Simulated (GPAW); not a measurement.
# PtSe2 (Sudovikovite) (P-3m1) in GPAW: a series of runs, part 2 of 2

GPAW 26.7.0. Earlier steps stand in the parts before.

## 5. Equation of state, PBE+U

File run.py:

```python
from ase.eos import EquationOfState
from ase.io import Trajectory, read
from ase.units import GPa
from gpaw import GPAW, PW

atoms = read('PtSe2.cif')

traj = Trajectory('eos.traj', 'w')
volumes, energies = [], []
for x in [0.94, 0.96, 0.98, 1.0, 1.02, 1.04, 1.06]:
    a = atoms.copy()
    a.set_cell(atoms.cell * x**(1 / 3), scale_atoms=True)
    calc = GPAW(mode=PW(600),
                xc='PBE',
                kpts={'size': (6, 6, 4), 'gamma': True},
                occupations={'name': 'fermi-dirac', 'width': 0.05},
                setups={'Pt': ':d,8.0'},
                nbands=26,
                convergence={'density': 1e-05, 'energy': 1e-05},
                maxiter=150,
                txt=f'eos-{x:.2f}.txt')
    a.calc = calc
    energies.append(a.get_potential_energy(force_consistent=True))
    volumes.append(a.get_volume())
    p = -a.get_stress()[:3].mean() / GPa
    calc.write(f'eos-{x:.2f}.gpw')
    traj.write(a)
    print(f'{x:.2f} {volumes[-1]:10.4f} A^3 {energies[-1]:14.6f} eV {p:9.3f} GPa', flush=True)

v0, e0, B = EquationOfState(volumes, energies, eos='birchmurnaghan').fit()
print(f'V0 = {v0:.4f} A^3, E0 = {e0:.6f} eV, B0 = {B / GPa:.2f} GPa')
```

File PtSe2.cif:

```cif
data_PtSe2
_cell_length_a 3.72400000
_cell_length_b 3.72400000
_cell_length_c 5.06200000
_cell_angle_alpha 90.00000000
_cell_angle_beta 90.00000000
_cell_angle_gamma 120.00000000
_space_group_name_H-M_alt 'P1'
_space_group_name_Hall 'P 1'
_space_group_IT_number 1
loop_
_space_group_symop_operation_xyz
'x,y,z'
loop_
_atom_site_label
_atom_site_type_symbol
_atom_site_symmetry_multiplicity
_atom_site_Wyckoff_symbol
_atom_site_fract_x
_atom_site_fract_y
_atom_site_fract_z
_atom_site_occupancy
Pt1 Pt 1 a 0.0000000000 0.0000000000 0.0000000000 1
Se1 Se 1 a 0.6666666667 0.3333333333 0.7500000000 1
Se2 Se 1 a 0.3333333333 0.6666666667 0.2500000000 1
```

Potentials or basis: GPAW PAW data sets (gpaw-data 1.2.1), pw.

Run with:

```console
OMP_NUM_THREADS=1 python run.py
```

The log of the run:

```text
__  _  _
 | _ |_)|_||  |
 |__||  | ||/\| - 26.7.0

Input parameters:
  mode=PW(ecut=600.0),
  convergence={'density': 1e-05, 'energy': 1e-05},
  kpts=MonkhorstPack(size=(6, 6, 4), gamma=True),
  maxiter=150,
  nbands=26,
  occupations=Occupations(name='fermi-dirac', width=0.05),
  setups={'Pt': ':d,8.0'},
  xc=XC(name='PBE')

Diagonalizing LCAO Hamiltonian
Converting LCAO to pw mode

            Se

        Se

       Pt

Atoms  # Å, Bohr magnetons
|   | symbol |         x |        y |        z |    initial magnetic moments |
|---|--------|-----------|----------|----------|-----------------------------|
| 0 |     Pt |  0.000000 | 0.000000 | 0.000000 | ( 0.0000,  0.0000,  0.0000) |
| 1 |     Se |  1.823989 | 1.053081 | 3.718999 | ( 0.0000,  0.0000,  0.0000) |
| 2 |     Se | -0.000000 | 2.106161 | 1.239666 | ( 0.0000,  0.0000,  0.0000) |

Unit cell  # Å
| periodic |         x |        y |        z |  lengths |     angles |
|----------|-----------|----------|----------|----------|------------|
|      yes |  3.647979 | 0.000000 | 0.000000 | 3.647979 |  90.000000 |
|      yes | -1.823989 | 3.159242 | 0.000000 | 3.647979 |  90.000000 |
|      yes |  0.000000 | 0.000000 | 4.958665 | 4.958665 | 120.000000 |

Number of symmetries: 12
Symmetry operations  # r_c * U_cc + t_c -> r_c
|    | kind |            matrix            |
|----|------|------------------------------|
|  0 |  σ   |  1, 1, 0,  0,-1, 0,  0, 0, 1 |
|  1 |  S6  |  1, 1, 0, -1, 0, 0,  0, 0,-1 |
|  2 |  E   |  1, 0, 0,  0, 1, 0,  0, 0, 1 |
|  3 |  C2  |  1, 0, 0, -1,-1, 0,  0, 0,-1 |
|  4 |  C2  |  0, 1, 0,  1, 0, 0,  0, 0,-1 |
|  5 |  C3  |  0, 1, 0, -1,-1, 0,  0, 0, 1 |
|  6 |  S6  |  0,-1, 0,  1, 1, 0,  0, 0,-1 |
|  7 |  σ   |  0,-1, 0, -1, 0, 0,  0, 0, 1 |
|  8 |  σ   | -1, 0, 0,  1, 1, 0,  0, 0, 1 |
|  9 |  i   | -1, 0, 0,  0,-1, 0,  0, 0,-1 |
| 10 |  C3  | -1,-1, 0,  1, 0, 0,  0, 0, 1 |
| 11 |  C2  | -1,-1, 0,  0, 1, 0,  0, 0,-1 |

BZ-sampling:
  Number of BZ points: 144
  Number of IBZ points: 24

  Monkhorst-Pack size: [6, 6, 4]
  Monkhorst-Pack shift: [0.08333333333333333, 0.08333333333333333, 0.125]

K-points  # in reciprocal-cell coordinates
|     |                                coordinates |     weight |
|-----|--------------------------------------------|------------|
|   0 | (  0.00000000,   0.00000000,   0.00000000) | 0.00694444 |
|   1 | (  0.00000000,   0.00000000,   0.25000000) | 0.01388889 |
|   2 | (  0.00000000,   0.00000000,   0.50000000) | 0.00694444 |
|   3 | (  0.16666667,   0.00000000,  -0.25000000) | 0.04166667 |
|   4 | (  0.16666667,   0.00000000,   0.00000000) | 0.04166667 |
|   5 | (  0.16666667,   0.00000000,   0.25000000) | 0.04166667 |
|   6 | (  0.16666667,   0.00000000,   0.50000000) | 0.04166667 |
[... 57 lines left out ...]

  Se:
    name:    Selenium
    Z:       34.0
    valence: 6
    core:    28
    charge:  0.0  # [|e|]
    compensation charges:
      type: gauss
      rc: 0.27  # [Å]
      lmax: 2
    cutoffs:
      filter: 1.77  # [Å]
      core: 2.67  # [Å]
    projectors
    | kind |    occ | energy [eV] | rcut [Å] |
    |------|--------|-------------|----------|
    |   4s |  2.000 |     -17.277 |    0.847 |
    |   4p |  4.000 |      -6.512 |    1.005 |
    |    s |        |       9.935 |    0.847 |
    |    p |        |      20.699 |    1.005 |
    |    d |        |       0.000 |    0.847 |

    Using partial waves for Se as LCAO basis

Reference energy: -632582.427029  # eV

eigensolver:
  PPCG
  Converge bands: occupied
  niter=2

density mixing:
  MSR1-Mixer
  Pratt-step length: 0.05
  Maximum mixing coefficient: 0.75
  Old densities: 10
  SVD Regularization: 0.005
  Good broyden scale: 1.0
  Trust region scale: 1.0
  Backstep threshold: 4.0
  History deletion threshold: 6.0
  Fourier metric: weight=20.0, sigma=0.015

occupation numbers:
  Fermi-Dirac:
    width: 0.0500  # eV

poisson solver:
  ecut: 4800.0  # eV

xc functional:
  name: PBE with 2 nearest neighbor stencil

convergence criteria:
- Maximum integral of absolute [dens]ity change: 1e-05 electrons / valence electron
- Maximum [total energy] change in last 3 cyles: 1e-05 eV / valence electron
- Maximum integral of absolute [eigenst]ate change: 4e-08 eV^2 / valence electron
maximum number of iterations: 150

SCF iterations
|iter     | |      energy | eigst |  dens |
|---------|-|-------------|-------|-------|
|iter:   1| |  -11.153482 | +0.08 |       |
|iter:   2| |  -11.168483 | -2.34 | -1.37 |
|iter:   3| |  -11.458927 | -2.17 | -1.40 |
|iter:   4| |  -11.532591 | -2.87 | -1.89 |
|iter:   5| |  -11.542985 | -3.90 | -2.30 |
|iter:   6| |  -11.553005 | -3.96 | -2.59 |
|iter:   7| |  -11.553868 | -4.53 | -3.03 |
|iter:   8| |  -11.553888 | -5.76 | -3.61 |
|iter:   9| |  -11.553889c| -7.33 | -4.11 |
|iter:  10| |  -11.553889c| -8.22c| -5.07c|

Converged in 10 steps
Energy contributions relative to reference atoms: (reference = -632582.427029)

Energy contributions:
  Kinetic:          62.029141
  Coulomb:         -54.740087
  Zero:             -1.198008
  External:          0.000000
  Xc:              -17.641674
  Entropy:          -0.006524
  Spinorbit:         0.000000
  ----------------------------
  Free energy:     -11.557151
  Extrapolated:    -11.553889

dipole moment: (-6.124280, -10.607564, -16.649358)  # |e|*Ang

Fermi level: 8.900
Eigenvalues  # (at kpt = [0.000, 0.000, 0.000])
| band index |      eig [eV] | occ [0-2] |
|------------|---------------|-----------|
|          0 |       -42.742 |     2.000 |
|        ... |               |           |
|          5 |         0.283 |     2.000 |
|          6 |         1.071 |     2.000 |
|          7 |         1.071 |     2.000 |
|          8 |         2.603 |     2.000 |
|          9 |         2.603 |     2.000 |
|         10 |         4.868 |     2.000 |
[... 8 lines left out ...]
|         19 |        16.758 |     0.000 |
|         20 |        21.082 |     0.000 |
|        ... |               |           |
|         25 |        22.027 |     0.000 |

No gap
No difference between direct/indirect transitions

Stress tensor  # eV/Ang^3
|         x |         y |         z |
|-----------|-----------|-----------|
| -0.096852 |  0.000000 |  0.000000 |
|  0.000000 | -0.096852 |  0.000000 |
|  0.000000 |  0.000000 | -0.077408 |

# Writing to eos-0.94.gpw (mode='')
```

What came out:

```yaml
Equilibrium_volume: 21.23 Å³/atom
Bulk_modulus_at_fixed_shape_and_positions: 102 GPa
Pressure_derivative_of_the_bulk_modulus: 4.9
```

Energy against volume, from the lowest point:
```tsv
volume (Å³/atom)	energy (meV/atom)
19.049	88.26
19.455	55.98
19.860	31.84
20.265	14.99
20.671	4.60
21.076	0.00
21.481	0.56
```

Caveat: the cell was scaled at fixed shape and fractional positions, which overstates the stiffness of a crystal with free parameters, most of all of layers and chains. Spin-orbit coupling is left out, which matters for the levels of Pt.

## 6. Equation of state, PBE

File run.py:

```python
from ase.eos import EquationOfState
from ase.io import Trajectory
from ase.spacegroup import crystal
from ase.units import GPa
from gpaw import GPAW

# Pt 1a
# Se 2d
atoms = crystal(['Pt', 'Se'],
                basis=[[0.0, 0.0, 0.0],
                       [0.6666666667, 0.3333333333, 0.75]],
                spacegroup=164, setting=1,  # P-3m1
                cellpar=[3.724, 3.724, 5.062, 90.0, 90.0, 120.0],
                primitive_cell=True)

traj = Trajectory('eos.traj', 'w')
volumes, energies = [], []
for x in [0.94, 0.96, 0.98, 1.0, 1.02, 1.04, 1.06]:
    a = atoms.copy()
    a.set_cell(atoms.cell * x**(1 / 3), scale_atoms=True)
    calc = GPAW(mode='fd',
                h=0.16,
                xc='PBE',
                kpts={'size': (6, 6, 4), 'gamma': True},
                occupations={'name': 'fermi-dirac', 'width': 0.05},
                nbands=26,
                convergence={'density': 1e-05, 'energy': 1e-05},
                maxiter=150,
                txt=f'eos-{x:.2f}.txt')
    a.calc = calc
    energies.append(a.get_potential_energy(force_consistent=True))
    volumes.append(a.get_volume())
    calc.write(f'eos-{x:.2f}.gpw')
    traj.write(a)
    print(f'{x:.2f} {volumes[-1]:10.4f} A^3 {energies[-1]:14.6f} eV', flush=True)

v0, e0, B = EquationOfState(volumes, energies, eos='birchmurnaghan').fit()
print(f'V0 = {v0:.4f} A^3, E0 = {e0:.6f} eV, B0 = {B / GPa:.2f} GPa')
```

Potentials or basis: GPAW PAW data sets (gpaw-data 1.2.1), fd.

Run with:

```console
OMP_NUM_THREADS=1 python run.py
```

It converged, with:

```
Equilibrium volume                        : 21.46 Å³/atom (rough: see the caveat)
Bulk modulus at fixed shape and positions : 107 GPa (rough)
```

Energy against volume, from the lowest point:
```tsv
volume (Å³/atom)	energy (meV/atom)
19.049	117.59
19.455	77.77
19.860	47.36
20.265	25.30
20.671	10.59
21.076	2.40
21.481	0.00
```

Caveat: the minimum lies near or beyond the end of the volumes run; the cell was scaled at fixed shape and fractional positions, which overstates the stiffness of a crystal with free parameters, most of all of layers and chains.

## 7. The runs side by side

| task | level | potentials or basis | spin | U | cutoff (eV) | band path | band points | spin axis theta (degrees) | spin axis phi (degrees) | soc after scf | grid spacing | V0 of scaled cells (Å³/atom) | B0 (GPa) |
| --- | --- | --- | --- | --- | --- | --- | --- | --- | --- | --- | --- | --- | --- |
| equation of state | vdW-DF-cx | GPAW PAW data sets (gpaw-data 1.2.1), pw | off | - | 600 | - | - | - | - | - | - | 21.09 | 120 |
| band structure | vdW-DF-cx | GPAW PAW data sets (gpaw-data 1.2.1), pw | SOC, no magnetisation | - | 600 | GMKGALHA,LM,KH | 100 | 54.7 | 45 | second variation | - | - | - |
| equation of state | PBE+U | GPAW PAW data sets (gpaw-data 1.2.1), pw | off | Pt d U = 8 eV | 600 | - | - | - | - | - | - | 21.23 | 102 |
| equation of state | PBE | GPAW PAW data sets (gpaw-data 1.2.1), fd | off | - | - | - | - | - | - | - | 0.16 Å | - | - |

Alike in all rows: cell as given; k mesh 6 × 6 × 4; smearing fermi-dirac 0.05 eV.

Caveats: the cell was scaled at fixed shape and fractional positions, which overstates the stiffness of a crystal with free parameters, most of all of layers and chains (some runs); the PAW data sets were made with another functional, which shifts forces and pressure a little (some runs); spin-orbit coupling was added after a scalar SCF, so levels and gaps hold it while energy, forces, pressure and moments don't (some runs); this program's spin-orbit splittings come out too wide for heavy elements (some runs); the minimum lies near or beyond the end of the volumes run (some runs).

Absolute energies hang on the potentials; compare differences alone.
